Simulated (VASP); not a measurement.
# Li: interface pinning, by target temperature

Li, Im-3m (no. 229), 384 atoms in the cell. PBE, interface pinning; PAW potentials Li (PBE set).

| Target temperature (K) | Chemical potential of the solid less the liquid's (meV/atom) | Standard error of that difference (meV/atom) | Potential energy of the liquid less the solid's (meV/atom) | Q6 of the solid | Q6 of the liquid | Time (s) |
|---|---|---|---|---|---|---|
| 431 | -5.66 | 0.27 | 30.4 | 0.337 | 0.038 | 785 |
| 454 | -2.52 | 0.49 | 31.4 | 0.327 | 0.042 | 925 |
| 481 | 1.14 | 0.59 | 31.0 | 0.311 | 0.038 | 779 |

Limits: the forces come from a machine-learned force field (ML_FF) trained on 36 atoms, 2x2x2 mesh in a run that isn't shown, not from a calculation at each step.

## Input of the first row

INCAR.step1:
```
  IBRION = 0
  ISIF = 3
  ISYM = 0
  LANGEVIN_GAMMA = 5
  LANGEVIN_GAMMA_L = 5
  MDALGO = 3
  ML_LMLFF = T
  ML_MODE = run
  ML_OUTBLOCK = 10
  NSW = 8000
  OFIELD_A = 0
  OFIELD_KAPPA = 1
  OFIELD_Q6_FAR = 4.742
  OFIELD_Q6_NEAR = 3.945
  PMASS = 300
  POTIM = 1.0
  RANDOM_SEED = 334302 0 0
  TEBEG = 431
  TEEND = 431
```

INCAR.step2, as INCAR.step1 but for:
```
- NSW = 8000
- TEBEG = 431
- TEEND = 431
+ LATTICE_CONSTRAINTS = .FALSE. .FALSE. .TRUE.
+ NSW = 6000
+ TEBEG = 817
+ TEEND = 817
```

INCAR.step3, as INCAR.step2 but for:
```
- NSW = 6000
- TEBEG = 817
- TEEND = 817
+ NSW = 8000
+ TEBEG = 431
+ TEEND = 431
```

INCAR.step4, as INCAR.step3 but for:
```
- ISIF = 3
- LATTICE_CONSTRAINTS = .FALSE. .FALSE. .TRUE.
- NSW = 8000
- TEBEG = 431
- TEEND = 431
+ ISIF = 2
+ NSW = 6000
+ TEBEG = 817
+ TEEND = 817
```

INCAR.step5:
```
  IBRION = 0
  ISIF = 3
  ISYM = 0
  LANGEVIN_GAMMA = 5
  LANGEVIN_GAMMA_L = 5
  LATTICE_CONSTRAINTS = .FALSE. .FALSE. .TRUE.
  MDALGO = 3
  ML_LMLFF = T
  ML_MODE = run
  ML_OUTBLOCK = 10
  NSW = 40000
  OFIELD_A = 0.1873
  OFIELD_KAPPA = 278.9
  OFIELD_Q6_FAR = 4.742
  OFIELD_Q6_NEAR = 3.945
  PMASS = 300
  POTIM = 1.0
  RANDOM_SEED = 334302 0 0
  TEBEG = 431
  TEEND = 431
```

KPOINTS:
```
k-points
0
Gamma
  1 1 1
```

ICONST:
```
LA 1 2 0
LA 1 3 0
LA 2 3 0
LR 1 0
LR 2 0
LR 3 0
S 1 0 0 0 0 0 0
S 0 1 0 0 0 0 0
S 0 0 1 0 0 0 0
S 0 0 0 1 -1 0 0
S 0 0 0 3 0 -1 0
```

POSCAR.step1:
```
Li
1.0
   14.0372000000      0.0000000000      0.0000000000
    0.0000000000     14.0372000000      0.0000000000
    0.0000000000      0.0000000000     42.1116000000
Li
384
Direct
    0.0000000000      0.0000000000      0.0000000000
    0.0000000000      0.0000000000      0.0833333333
    0.0000000000      0.0000000000      0.1666666667
    0.0000000000      0.0000000000      0.2500000000
    0.0000000000      0.0000000000      0.3333333333
    0.0000000000      0.0000000000      0.4166666667
    0.0000000000      0.0000000000      0.5000000000
    0.0000000000      0.0000000000      0.5833333333
    0.0000000000      0.0000000000      0.6666666667
    0.0000000000      0.0000000000      0.7500000000
    0.0000000000      0.0000000000      0.8333333333
    0.0000000000      0.0000000000      0.9166666667
    0.0000000000      0.2500000000      0.0000000000
    0.0000000000      0.2500000000      0.0833333333
    0.0000000000      0.2500000000      0.1666666667
    0.0000000000      0.2500000000      0.2500000000
    0.0000000000      0.2500000000      0.3333333333
    0.0000000000      0.2500000000      0.4166666667
    0.0000000000      0.2500000000      0.5000000000
    0.0000000000      0.2500000000      0.5833333333
    0.0000000000      0.2500000000      0.6666666667
    0.0000000000      0.2500000000      0.7500000000
    0.0000000000      0.2500000000      0.8333333333
    0.0000000000      0.2500000000      0.9166666667
    0.0000000000      0.5000000000      0.0000000000
    0.0000000000      0.5000000000      0.0833333333
    0.0000000000      0.5000000000      0.1666666667
    0.0000000000      0.5000000000      0.2500000000
    0.0000000000      0.5000000000      0.3333333333
    0.0000000000      0.5000000000      0.4166666667
    0.0000000000      0.5000000000      0.5000000000
    0.0000000000      0.5000000000      0.5833333333
    0.0000000000      0.5000000000      0.6666666667
    0.0000000000      0.5000000000      0.7500000000
    0.0000000000      0.5000000000      0.8333333333
    0.0000000000      0.5000000000      0.9166666667
    0.0000000000      0.7500000000      0.0000000000
    0.0000000000      0.7500000000      0.0833333333
    0.0000000000      0.7500000000      0.1666666667
    0.0000000000      0.7500000000      0.2500000000
    0.0000000000      0.7500000000      0.3333333333
    0.0000000000      0.7500000000      0.4166666667
    0.0000000000      0.7500000000      0.5000000000
    0.0000000000      0.7500000000      0.5833333333
    0.0000000000      0.7500000000      0.6666666667
    0.0000000000      0.7500000000      0.7500000000
    0.0000000000      0.7500000000      0.8333333333
    0.0000000000      0.7500000000      0.9166666667
    0.2500000000      0.0000000000      0.0000000000
    0.2500000000      0.0000000000      0.0833333333
    0.2500000000      0.0000000000      0.1666666667
    0.2500000000      0.0000000000      0.2500000000
    0.2500000000      0.0000000000      0.3333333333
    0.2500000000      0.0000000000      0.4166666667
    0.2500000000      0.0000000000      0.5000000000
    0.2500000000      0.0000000000      0.5833333333
    0.2500000000      0.0000000000      0.6666666667
    0.2500000000      0.0000000000      0.7500000000
    0.2500000000      0.0000000000      0.8333333333
    0.2500000000      0.0000000000      0.9166666667
    0.2500000000      0.2500000000      0.0000000000
    0.2500000000      0.2500000000      0.0833333333
    0.2500000000      0.2500000000      0.1666666667
    0.2500000000      0.2500000000      0.2500000000
    0.2500000000      0.2500000000      0.3333333333
    0.2500000000      0.2500000000      0.4166666667
    0.2500000000      0.2500000000      0.5000000000
    0.2500000000      0.2500000000      0.5833333333
    0.2500000000      0.2500000000      0.6666666667
[... 263 lines left out ...]
    0.6250000000      0.8750000000      0.7083333333
    0.6250000000      0.8750000000      0.7916666667
    0.6250000000      0.8750000000      0.8750000000
    0.6250000000      0.8750000000      0.9583333333
    0.8750000000      0.1250000000      0.0416666667
    0.8750000000      0.1250000000      0.1250000000
    0.8750000000      0.1250000000      0.2083333333
    0.8750000000      0.1250000000      0.2916666667
    0.8750000000      0.1250000000      0.3750000000
    0.8750000000      0.1250000000      0.4583333333
    0.8750000000      0.1250000000      0.5416666667
    0.8750000000      0.1250000000      0.6250000000
    0.8750000000      0.1250000000      0.7083333333
    0.8750000000      0.1250000000      0.7916666667
    0.8750000000      0.1250000000      0.8750000000
    0.8750000000      0.1250000000      0.9583333333
    0.8750000000      0.3750000000      0.0416666667
    0.8750000000      0.3750000000      0.1250000000
    0.8750000000      0.3750000000      0.2083333333
    0.8750000000      0.3750000000      0.2916666667
    0.8750000000      0.3750000000      0.3750000000
    0.8750000000      0.3750000000      0.4583333333
    0.8750000000      0.3750000000      0.5416666667
    0.8750000000      0.3750000000      0.6250000000
    0.8750000000      0.3750000000      0.7083333333
    0.8750000000      0.3750000000      0.7916666667
    0.8750000000      0.3750000000      0.8750000000
    0.8750000000      0.3750000000      0.9583333333
    0.8750000000      0.6250000000      0.0416666667
    0.8750000000      0.6250000000      0.1250000000
    0.8750000000      0.6250000000      0.2083333333
    0.8750000000      0.6250000000      0.2916666667
    0.8750000000      0.6250000000      0.3750000000
    0.8750000000      0.6250000000      0.4583333333
    0.8750000000      0.6250000000      0.5416666667
    0.8750000000      0.6250000000      0.6250000000
    0.8750000000      0.6250000000      0.7083333333
    0.8750000000      0.6250000000      0.7916666667
    0.8750000000      0.6250000000      0.8750000000
    0.8750000000      0.6250000000      0.9583333333
    0.8750000000      0.8750000000      0.0416666667
    0.8750000000      0.8750000000      0.1250000000
    0.8750000000      0.8750000000      0.2083333333
    0.8750000000      0.8750000000      0.2916666667
    0.8750000000      0.8750000000      0.3750000000
    0.8750000000      0.8750000000      0.4583333333
    0.8750000000      0.8750000000      0.5416666667
    0.8750000000      0.8750000000      0.6250000000
    0.8750000000      0.8750000000      0.7083333333
    0.8750000000      0.8750000000      0.7916666667
    0.8750000000      0.8750000000      0.8750000000
    0.8750000000      0.8750000000      0.9583333333
```

POSCAR.step2:
```
Li
1.0
   14.0189510000     -0.0000000000     -0.0000000000
    0.0000000000     14.0189510000     -0.0000000000
    0.0000000000      0.0000000000     42.0568520000
  Li
   384
Direct
    0.0390551581      0.0414955980     -0.0132264818
    0.0916314037      0.0553947224      0.0957223204
    0.0420163566      0.0503782255      0.1771418787
    0.0491837585      0.0442720719      0.2548713434
    0.0605343646      0.0261997677      0.3418254897
    0.0469882050      0.0453693694      0.4257257384
    0.0653477381      0.0330847205      0.5085564515
    0.0698220165      0.0401153568      0.5895133839
    0.0512298981      0.0127970749      0.6665136234
    0.0446256296      0.0243588553      0.7537935198
    0.0772556397      0.0272480197      0.8406207417
    0.1029652574      0.0523110341      0.9191154132
    0.0212659558      0.3262181821      0.0040830078
    0.0806529103      0.3012649834      0.0796974055
    0.0542859059      0.3123099620      0.1762343146
    0.0767236710      0.2868858118      0.2631282632
    0.0877319706      0.3042063927      0.3401591597
    0.0366194277      0.2745305153      0.4175378079
    0.0554318285      0.2729084445      0.5046274066
    0.0496481449      0.2614758283      0.5917619689
    0.0465206976      0.2455667308      0.6651605301
    0.0049916542      0.2630397297      0.7425342301
    0.0473703334      0.2725444491      0.8305269845
    0.0312056378      0.3210683268      0.9237246745
    0.0481123321      0.5732597749      0.0024805177
    0.0403021939      0.5470381680      0.0886442865
    0.0600909475      0.5351219215      0.1759956523
    0.0581548792      0.5385653458      0.2653934922
    0.0780809729      0.5612636256      0.3402806942
    0.0553662872      0.5043655243      0.4171930279
    0.0854456087      0.5548006258      0.5086694174
    0.0737378776      0.5466055272      0.6006618300
    0.0457223918      0.5404399712      0.6715988745
    0.0265221164      0.5590581594      0.7650939254
    0.0514414401      0.5419317580      0.8259879342
    0.0391341688      0.5262212351      0.9225833793
    0.0688069757      0.7913995417      0.0091557327
    0.0846385848      0.7810640270      0.0969801458
    0.0661049334      0.7468906727      0.1630899304
    0.0967716544      0.7780303142      0.2606760060
    0.0674878907      0.8063148443      0.3436185894
    0.0952259248      0.7918113572      0.4268846976
    0.0614926006      0.8053285432      0.5054289434
    0.0668501945      0.7872072738      0.6018422742
    0.0399495272      0.8118419430      0.6703630716
    0.0438587959      0.7908724854      0.7499729333
    0.0928801462      0.8132629729      0.8446912436
    0.0992468275      0.8025468476      0.9249423747
    0.3236547640      0.0081016467     -0.0050848217
    0.3207389811      0.0346188791      0.0774682318
    0.3014181233      0.0667896454      0.1762536370
    0.3027315059      0.0050379156      0.2583129686
    0.3253250635      0.0216715823      0.3447897447
    0.3271181353      0.0493567548      0.4293262363
    0.3663694331      0.0468100398      0.5056930364
    0.3146534234      0.0114198393      0.5826795710
    0.3185632520      0.0536951173      0.6721354240
    0.3218402322      0.0373963589      0.7493915544
    0.2980621284      0.0434106760      0.8350875498
    0.3182047551      0.0909344709      0.9195058663
    0.2916631750      0.3138438901      0.0049625479
    0.2804357120      0.2719096252      0.0807396284
    0.3017067738      0.2732974408      0.1822300290
    0.3108483399      0.2409065801      0.2639292371
    0.3144410056      0.2699728412      0.3376894835
    0.3153223775      0.2640089770      0.4295473504
    0.3122739463      0.3003007348      0.5004778358
    0.2856718125      0.2752198869      0.5969171700
    0.2673472373      0.2580619875      0.6715031920
[... 263 lines left out ...]
    0.6736285848      0.9024568317      0.7103428627
    0.6772071384      0.8869752281      0.7924996027
    0.6569514031      0.9253531957      0.8926345914
    0.6776157308      0.9122927524      0.9668018007
    0.9231660044      0.1524273193      0.0477113788
    0.9202367290      0.1548976431      0.1270469390
    0.9240290358      0.1666020377      0.2261558053
    0.9470096974      0.1740656218      0.3050742463
    0.9260258178      0.1475583171      0.3754574071
    0.9293040214      0.1508972595      0.4691767525
    0.9155007363      0.1490322735      0.5442451797
    0.9195765796      0.1424654447      0.6226217672
    0.9243328457      0.0920258732      0.7165799546
    0.9369443884      0.1458164171      0.7996201939
    0.9392971123      0.1529216335      0.8822994790
    0.9177814014      0.1745392949      0.9558551488
    0.9071849429      0.4251884216      0.0575474737
    0.9303211308      0.3933272813      0.1275866401
    0.9357684997      0.4352110333      0.2324981195
    0.9109065964      0.3946449983      0.2928495564
    0.9152798399      0.4339831240      0.3689334595
    0.9368700555      0.4170241602      0.4661995450
    0.9510161473      0.4381557216      0.5411986740
    0.9468518980      0.3939640620      0.6312028868
    0.9177696401      0.4156880436      0.7069729787
    0.9351294407      0.3693130618      0.7971362667
    0.9290372710      0.4151534947      0.8695004294
    0.8849297672      0.4356111473      0.9682747565
    0.9224736125      0.6576891713      0.0593116166
    0.9000366028      0.6672259686      0.1310782535
    0.9686067614      0.6485866541      0.2247842327
    0.9304593235      0.6912885858      0.3031097424
    0.9388263677      0.6640231728      0.3851895606
    0.9449855558      0.6384085531      0.4642540694
    0.9327806048      0.6553985685      0.5535937922
    0.9267651175      0.6503362597      0.6335572293
    0.9081028194      0.6604189310      0.6979611107
    0.9196872345      0.7094296476      0.8046566131
    0.9482041771      0.6564431968      0.8773680023
    0.9323842406      0.6877430650      0.9551213710
    0.9816164534      0.9362167896      0.0595072546
    0.9490256935      0.9124058429      0.1282776457
    0.9699611478      0.8862438997      0.2164083352
    0.9211518452      0.8967260951      0.2951351642
    0.9501186156      0.9094777569      0.3851450933
    0.9240516278      0.9276102170      0.4722260831
    0.9434334045      0.9192289313      0.5515677620
    0.9354858711      0.9217680292      0.6227176169
    0.9175096629      0.9047858151      0.7080119270
    0.9393685254      0.9056891572      0.7944349198
    0.9688801940      0.9071972688      0.8926023419
    0.9297448993      0.8736269386      0.9621848876
```

2 further input files aren't shown.

Commands (each step's output is kept before the next begins):
```
cat potpaw_PBE.64/Li/POTCAR > POTCAR
cp ../ML_FF ML_FF
cp INCAR.step1 INCAR
cp POSCAR.step1 POSCAR
mpirun -np 8 vasp_std > vasp.out
cp CONTCAR POSCAR
cp ../ML_FF ML_FF
# POSCAR: last frame of step 1 in its mean cell
cp INCAR.step2 INCAR
cp POSCAR.step2 POSCAR
mpirun -np 8 vasp_std > vasp.out
cp CONTCAR POSCAR
cp ../ML_FF ML_FF
cp INCAR.step3 INCAR
mpirun -np 8 vasp_std > vasp.out
cp CONTCAR POSCAR
cp ../ML_FF ML_FF
# POSCAR: last frame of step 1 in its mean cell, atoms of the lower half held
cp INCAR.step4 INCAR
cp POSCAR.step4 POSCAR
mpirun -np 8 vasp_std > vasp.out
cp CONTCAR POSCAR
cp ../ML_FF ML_FF
# POSCAR: last frame of the step before, all atoms free; OFIELD_A midway between the solid's and the liquid's Q6
cp INCAR.step5 INCAR
cp POSCAR.step5 POSCAR
mpirun -np 8 vasp_std > vasp.out
```

Changes of the last row against the first:
```
(step 1)
- TEBEG = 431
- TEEND = 431
+ TEBEG = 481
+ TEEND = 481
(step 3)
- TEBEG = 431
- TEEND = 431
+ TEBEG = 481
+ TEEND = 481
(step 5)
- TEBEG = 431
- TEEND = 431
- OFIELD_A = 0.1873
+ TEBEG = 481
+ TEEND = 481
+ OFIELD_A = 0.1746
```

VASP 6.6.1 took 785 s on 8 cores (Intel Xeon Platinum 8488C (Sapphire Rapids)), a shared host.
